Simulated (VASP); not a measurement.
# Te2Pd (Merenskyite) (P-3m1) in VASP: notebook, part 2 of 2

VASP 6.6.1. The steps go on from the part before.

**3. Relaxation of shape and atoms at fixed volume, rev-vdW-DF2 (a relaxed cell with its volume scaled by 0.98)**

The input, INCAR:

```
PREC = Accurate
ENCUT = 600
EDIFF = 1E-7
ISMEAR = 1
SIGMA = 0.1
LREAL = F
LASPH = T
NELM = 80
ALGO = Fast
ISIF = 4
LWAVE = F
LCHARG = F
GGA = MK
LUSE_VDW = T
AGGAC = 0.0
PARAM1 = 0.1234
PARAM2 = 0.711357
ZAB_VDW = -1.8867
IBRION = 2
NSW = 40
EDIFFG = -0.01
```

The input, KPOINTS:

```
regular mesh
0
Gamma
  12 12 7
```

The input, POSCAR:

```
Te2Pd                                   
1.0
    4.0479702126      0.0000000000     -0.0000000000
   -2.0239851063      3.5056450378      0.0000000000
   -0.0000000000     -0.0000000000      5.1226768422
  Te              Pd            
     2     1
Direct
     0.3333333332999970    0.6666666667000030    0.2666465057840774
     0.6666666667000030    0.3333333332999970    0.7333534942159226
     0.0000000000000000    0.0000000000000000    0.0000000000000000
```

Potentials or basis: VASP PAW PBE potentials, release 64 (Te, Pd).

The run is started by

```bash
$ cat potpaw_PBE.64/Te/POTCAR potpaw_PBE.64/Pd/POTCAR > POTCAR
$ mpirun -np 1 vasp_std > vasp.out
```

Run time: 3.7 min. Hardware: 1 thread of AMD EPYC 9R45 (Zen 5), shared host; peak memory 0.54 GiB.

Results (log left out):

| Quantity | Value |
| --- | --- |
| Free energy | -6.7046 eV |
| Energy gained by relaxing | 0.7 meV/atom |
| Ionic steps | 4 |
| Pressure after relaxing | 1.3 GPa |
| Band gap on the k mesh | none (metal or under the smearing width) |

The path:
| step | energy change (eV) | largest force (eV/Å) | pressure (GPa) |
| --- | --- | --- | --- |
| 1 | 0.0000 | 0.1288 | 1.82 |
| 2 | -0.0014 | 0.0753 | 1.60 |
| 3 | -0.0022 | 0.0210 | 1.24 |
| 4 | -0.0022 | 0.0006 | 1.31 |

Final structure:
```yaml
crystal:
  lattice:
    - [4.05593, 0.00000, 0.00000]
    - [-2.02796, 3.51254, 0.00000]
    - [0.00000, 0.00000, 5.10260]
  atoms:
    - { symbol: Te, position: [0.33333, 0.66667, 0.26963] }
    - { symbol: Te, position: [0.66667, 0.33333, 0.73037] }
    - { symbol: Pd, position: [0.00000, 0.00000, 0.00000] }
```

Levels at points of the mesh, in eV from the Fermi level:
| k point | band 9 | band 10 | band 11 | band 12 | band 13 | band 14 |
| --- | --- | --- | --- | --- | --- | --- |
| (0.00, 0.00, 0.00) | -0.04 | -0.04 | 0.56 | 0.56 | 1.86 | 3.14 |
| (0.50, 0.00, 0.00) | -3.01 | -2.75 | -2.32 | 0.00 | 2.39 | 4.02 |

Caveat: the PAW data sets were made with another functional, which shifts forces and pressure a little. Spin-orbit coupling is left out, which matters for the levels of Te.

**4. Relaxation of shape and atoms at fixed volume, rev-vdW-DF2**

INCAR is that of step 3.

KPOINTS is that of step 3.

The input, POSCAR:

```
Te2Pd                                   
1.0
    4.0753221924      0.0000000000     -0.0000000000
   -2.0376610962      3.5293325472      0.0000000000
   -0.0000000000     -0.0000000000      5.1572905736
  Te              Pd            
     2     1
Direct
     0.3333333332999970    0.6666666667000030    0.2666465057840774
     0.6666666667000030    0.3333333332999970    0.7333534942159226
     0.0000000000000000    0.0000000000000000    0.0000000000000000
```

The run is started by

```bash
$ cat potpaw_PBE.64/Te/POTCAR potpaw_PBE.64/Pd/POTCAR > POTCAR
$ mpirun -np 1 vasp_std > vasp.out
```

Wall time 2.1 min (1 thread of AMD EPYC 9R45 (Zen 5), shared host); peak memory 0.6 GiB.

Results (log left out):

```yaml
Free_energy: -6.7107 eV
Pressure_after_relaxing: 0.0 GPa
Band_gap_on_the_k_mesh: none (metal or under the smearing width)
```

Final structure:
```cif
data_structure
_symmetry_space_group_name_H-M 'P 1'
_symmetry_Int_Tables_number 1
_cell_length_a 4.0753
_cell_length_b 4.0753
_cell_length_c 5.1573
_cell_angle_alpha 90.000
_cell_angle_beta 90.000
_cell_angle_gamma 120.000
_cell_volume 74.18
loop_
_atom_site_label
_atom_site_type_symbol
_atom_site_fract_x
_atom_site_fract_y
_atom_site_fract_z
_atom_site_occupancy
Te1 Te 0.33333 0.66667 0.26665 1
Te2 Te 0.66667 0.33333 0.73335 1
Pd1 Pd 0.00000 0.00000 0.00000 1
```

Levels at points of the mesh, in eV from the Fermi level:
| k point | band 8 | band 9 | band 10 | band 11 | band 12 | band 13 | band 14 | band 15 |
| --- | --- | --- | --- | --- | --- | --- | --- | --- |
| (0.00, 0.00, 0.00) | -2.28 | -0.05 | -0.05 | 0.62 | 0.62 | 1.82 | 3.15 | 5.01 |
| (0.50, 0.00, 0.00) | -3.02 | -2.97 | -2.76 | -2.31 | 0.03 | 2.30 | 4.01 | 5.90 |

Caveat: the relaxation stopped at its first step, so nothing moved; the PAW data sets were made with another functional, which shifts forces and pressure a little.

**5. Relaxation of shape and atoms at fixed volume, rev-vdW-DF2 (a relaxed cell with its volume scaled by 1.02)**

INCAR is that of step 4.

KPOINTS is that of step 4.

The input, POSCAR:

```
Te2Pd                                   
1.0
    4.1023118677      0.0000000000     -0.0000000000
   -2.0511559338      3.5527062916      0.0000000000
   -0.0000000000     -0.0000000000      5.1914458111
  Te              Pd            
     2     1
Direct
     0.3333333332999970    0.6666666667000030    0.2666465057840774
     0.6666666667000030    0.3333333332999970    0.7333534942159226
     0.0000000000000000    0.0000000000000000    0.0000000000000000
```

The run is started by

```bash
$ cat potpaw_PBE.64/Te/POTCAR potpaw_PBE.64/Pd/POTCAR > POTCAR
$ mpirun -np 1 vasp_std > vasp.out
```

Run time: 4.5 min. Hardware: 1 thread of AMD EPYC 9R45 (Zen 5), shared host; peak memory 0.61 GiB.

The run converged. Its results:

```
Free energy               : -6.7053 eV
Energy gained by relaxing : 0.8 meV/atom
Ionic steps               : 3
Pressure after relaxing   : -1.2 GPa
Band gap on the k mesh    : none (metal or under the smearing width)
```

The path:
| step | energy change (eV) | largest force (eV/Å) | pressure (GPa) |
| --- | --- | --- | --- |
| 1 | 0.0000 | 0.1177 | -1.62 |
| 2 | -0.0013 | 0.0766 | -1.48 |
| 3 | -0.0023 | 0.0014 | -1.18 |

Final structure:
```
CELL_PARAMETERS angstrom
4.09328 0.00000 0.00000
-2.04664 3.54489 0.00000
0.00000 0.00000 5.21438
ATOMIC_POSITIONS crystal
Te 0.33333 0.66667 0.26363
Te 0.66667 0.33333 0.73637
Pd 0.00000 0.00000 0.00000
```

Levels at points of the mesh, in eV from the Fermi level:
```tsv
k point	band 8	band 9	band 10	band 11	band 12	band 13	band 14	band 15
(0.00, 0.00, 0.00)	-2.24	-0.06	-0.06	0.66	0.66	1.76	3.18	4.91
(0.50, 0.00, 0.00)	-2.94	-2.93	-2.77	-2.30	0.05	2.21	3.99	5.84
```

Caveat: the PAW data sets were made with another functional, which shifts forces and pressure a little. The run has no spin-orbit coupling, so splittings on Te are missing.

**6. Relaxation of shape and atoms at fixed volume, rev-vdW-DF2 (a relaxed cell with its volume scaled by 1.04)**

INCAR is that of step 5.

KPOINTS is that of step 5.

The input, POSCAR:

```
Te2Pd                                   
1.0
    4.1289510028      0.0000000000     -0.0000000000
   -2.0644755014      3.5757764594      0.0000000000
   -0.0000000000     -0.0000000000      5.2251574428
  Te              Pd            
     2     1
Direct
     0.3333333332999970    0.6666666667000030    0.2666465057840774
     0.6666666667000030    0.3333333332999970    0.7333534942159226
     0.0000000000000000    0.0000000000000000    0.0000000000000000
```

Potentials or basis: VASP PAW PBE potentials, release 64 (Te, Pd).

The run is started by

```bash
$ cat potpaw_PBE.64/Te/POTCAR potpaw_PBE.64/Pd/POTCAR > POTCAR
$ mpirun -np 1 vasp_std > vasp.out
```

Run time: 7.2 min. Hardware: 1 thread of AMD EPYC 9R45 (Zen 5), shared host; peak memory 0.63 GiB.

It converged, with:

| Item | Value |
| --- | --- |
| Free energy | -6.6901 eV |
| Energy gained by relaxing | 2.9 meV/atom |
| Ionic steps | 6 |
| Pressure after relaxing | -2.2 GPa |
| Band gap on the k mesh | none (metal or under the smearing width) |

Step by step:
| step | energy change (eV) | largest force (eV/Å) | pressure (GPa) |
| --- | --- | --- | --- |
| 1 | 0.0000 | 0.2231 | -3.06 |
| 2 | -0.0048 | 0.1514 | -2.79 |
| 3 | -0.0087 | 0.0078 | -2.21 |
| 4 | -0.0088 | 0.0070 | -2.15 |
| 5 | -0.0087 | 0.0021 | -2.17 |
| 6 | -0.0088 | 0.0013 | -2.17 |

Final structure:
```
CELL_PARAMETERS angstrom
4.10920 0.00000 0.00000
-2.05460 3.55867 0.00000
0.00000 0.00000 5.27551
ATOMIC_POSITIONS crystal
Te 0.33333 0.66667 0.26060
Te 0.66667 0.33333 0.73940
Pd 0.00000 0.00000 0.00000
```

Levels at points of the mesh, in eV from the Fermi level:
```csv
k point,band 8,band 9,band 10,band 11,band 12,band 13,band 14,band 15
"(0.00, 0.00, 0.00)",-2.21,-0.07,-0.07,0.71,0.71,1.69,3.23,4.83
"(0.50, 0.00, 0.00)",-2.91,-2.84,-2.78,-2.30,0.08,2.13,3.97,5.79
```

Caveat: the PAW data sets were made with another functional, which shifts forces and pressure a little. The run has no spin-orbit coupling, so splittings on Te are missing.

**7. Relaxation of shape and atoms at fixed volume, rev-vdW-DF2 (a relaxed cell with its volume scaled by 1.06)**

INCAR is that of step 6.

KPOINTS is that of step 6.

The input, POSCAR:

```
Te2Pd                                   
1.0
    4.1552507629      0.0000000000     -0.0000000000
   -2.0776253814      3.5985527197      0.0000000000
   -0.0000000000     -0.0000000000      5.2584395978
  Te              Pd            
     2     1
Direct
     0.3333333332999970    0.6666666667000030    0.2666465057840774
     0.6666666667000030    0.3333333332999970    0.7333534942159226
     0.0000000000000000    0.0000000000000000    0.0000000000000000
```

The run is started by

```bash
$ cat potpaw_PBE.64/Te/POTCAR potpaw_PBE.64/Pd/POTCAR > POTCAR
$ mpirun -np 1 vasp_std > vasp.out
```

Wall time 8.5 min (1 thread of AMD EPYC 9R45 (Zen 5), shared host); peak memory 0.63 GiB.

Results (log left out):

| Quantity | Value |
| --- | --- |
| Free energy | -6.6666 eV |
| Energy gained by relaxing | 6.5 meV/atom |
| Ionic steps | 7 |
| Pressure after relaxing | -2.9 GPa |
| Largest force after relaxing | 0.005 eV/Å |
| Band gap on the k mesh | none (metal or under the smearing width) |

Forces on the atoms (eV/Å):
```
Te   0.000  0.000  0.005
Te   0.000  0.000 -0.005
Pd   0.000  0.000  0.000
```

Step by step:
| step | energy change (eV) | largest force (eV/Å) | pressure (GPa) |
| --- | --- | --- | --- |
| 1 | 0.0000 | 0.3184 | -4.33 |
| 2 | -0.0099 | 0.2247 | -3.97 |
| 3 | -0.0193 | 0.0206 | -3.10 |
| 4 | -0.0194 | 0.0114 | -2.95 |
| 5 | -0.0194 | 0.0179 | -2.92 |
| 6 | -0.0195 | 0.0114 | -2.91 |
| 7 | -0.0196 | 0.0053 | -2.90 |

Final structure:
```
Te Pd
1.0
     4.11978    0.00000    0.00000
    -2.05989    3.56784    0.00000
     0.00000    0.00000    5.34937
Te Pd
2 1
Direct
  0.33333 0.66667 0.25703
  0.66667 0.33333 0.74297
  0.00000 0.00000 0.00000
```

Levels at points of the mesh, in eV from the Fermi level:
```tsv
k point	band 7	band 8	band 9	band 10	band 11	band 12	band 13	band 14	band 15
(0.00, 0.00, 0.00)	-3.16	-2.19	-0.08	-0.08	0.78	0.78	1.61	3.30	4.76
(0.50, 0.00, 0.00)	-2.98	-2.90	-2.78	-2.74	-2.29	0.11	2.05	3.95	5.72
```

Caveat: the PAW data sets were made with another functional, which shifts forces and pressure a little.

**8. Overview**

```csv
cell,gap on the mesh (eV),pressure (GPa)
atoms relaxed at fixed volume from: a relaxed cell with its volume scaled by 0.96,none,2.8
atoms relaxed at fixed volume from: a relaxed cell with its volume scaled by 0.98,none,1.3
atoms relaxed at fixed volume,none,0.0
atoms relaxed at fixed volume from: a relaxed cell with its volume scaled by 1.02,none,-1.2
atoms relaxed at fixed volume from: a relaxed cell with its volume scaled by 1.04,none,-2.2
atoms relaxed at fixed volume from: a relaxed cell with its volume scaled by 1.06,none,-2.9
```

Alike in all rows: task relaxation of shape and atoms at fixed volume; level rev-vdW-DF2; potentials or basis VASP PAW PBE potentials, release 64 (Te, Pd); no spin polarisation; k mesh 12 × 12 × 7; cutoff (eV) 600; smearing methfessel-paxton 0.1 eV.

Caveats: the PAW data sets were made with another functional, which shifts forces and pressure a little; the relaxation stopped at its first step, so nothing moved (some runs).

Total energies depend on the potentials used, so only differences within one code and one set of settings carry meaning.
